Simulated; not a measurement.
The cell is Li3AlH6 (R-3) from a database structure; cell and atoms were relaxed with r2SCAN. Space group R-3 (No. 148), trigonal; conventional cell a = 7.984 Å, c = 9.412 Å, 8.66 Å³ an atom. Li has 6 H at 1.89–2.08 Å; Al has 6 H at 1.74 Å; Al has 6 H at 1.73 Å; H has 1 Al at 1.73 Å and 3 Li at 1.92–2.03 Å; H has 1 Al at 1.74 Å and 3 Li at 1.89–2.08 Å.

```
CELL_PARAMETERS angstrom
3.99188 2.30471 3.13743
-3.99188 2.30471 3.13743
0.00000 -4.60943 3.13743
ATOMIC_POSITIONS crystal
Li 0.74904 0.56688 0.06069
Li 0.06069 0.74904 0.56688
Li 0.25096 0.43312 0.93931
Li 0.93931 0.25096 0.43312
Li 0.56688 0.06069 0.74904
Li 0.43312 0.93931 0.25096
Al 0.50000 0.50000 0.50000
Al 0.00000 0.00000 0.00000
H 0.08904 0.95156 0.29443
H 0.91096 0.04844 0.70557
H 0.20536 0.42742 0.56834
H 0.56834 0.20536 0.42742
H 0.42742 0.56834 0.20536
H 0.79464 0.57258 0.43166
H 0.43166 0.79464 0.57258
H 0.57258 0.43166 0.79464
H 0.70557 0.91096 0.04844
H 0.95156 0.29443 0.08904
H 0.29443 0.08904 0.95156
H 0.04844 0.70557 0.91096
```

3 runs of the program on this cell differ in the functional (and in the settings that go with it). Levels are in eV from each run's valence top; v1 is the last filled band, c1 the first empty one.

Run A, mean stress 0.0 GPa (compression positive):
```tsv
point	v5	v3	v1	c1	c2	c3
Γ	-2.34	-2.17	-1.38	5.49	6.49	6.49
L	-2.72	-2.09	-0.80	6.06	6.22	6.64
T	-3.94	-0.16	-0.04	7.45	7.81	7.81
P₀	-3.88	-0.17	-0.05	7.27	7.78	7.78
```

Run B, mean stress 0.0 GPa (compression positive):
```tsv
point	v5	v3	v1	c1	c2	c3
Γ	-2.17	-2.02	-1.26	4.28	5.27	5.27
L	-2.51	-1.91	-0.73	4.83	4.98	5.42
T	-3.62	-0.15	-0.04	6.16	6.54	6.54
P₀	-3.57	-0.16	-0.05	5.99	6.52	6.52
```

Run C, mean stress -0.1 GPa (compression positive):
```tsv
point	v5	v3	v1	c1	c2	c3
Γ	-2.32	-2.15	-1.36	4.76	5.76	5.76
L	-2.68	-2.06	-0.79	5.34	5.49	5.92
T	-3.89	-0.16	-0.04	6.71	7.07	7.07
P₀	-3.83	-0.17	-0.05	6.53	7.05	7.05
```

Q: Match the runs to r2SCAN, HSE06, PBE0.

A: A is PBE0, B is r2SCAN, C is HSE06. In order of the gap: r2SCAN 4.19, HSE06 4.68, PBE0 5.39 eV.

The values are computed, spin-unpolarised, and not measurements.

The stress of a hybrid is loosely converged in these runs.

The meshes of the hybrids are coarse, so their gaps aren't converged to the digits shown.

Wall times with 20 atoms in the input: PBE band structure, 14 s; PBE relaxation, 14 s; r2SCAN single point, 16 s; r2SCAN relaxation, 22 s; PBE0 single point, 58 s; HSE06 single point, 63 s. They ran on one NVIDIA H100 GPU, with 2 threads of AMD EPYC 7R13 (Zen 3). This isn't a like-for-like benchmark. The hosts were shared, so the times are rough. The program was a development build.
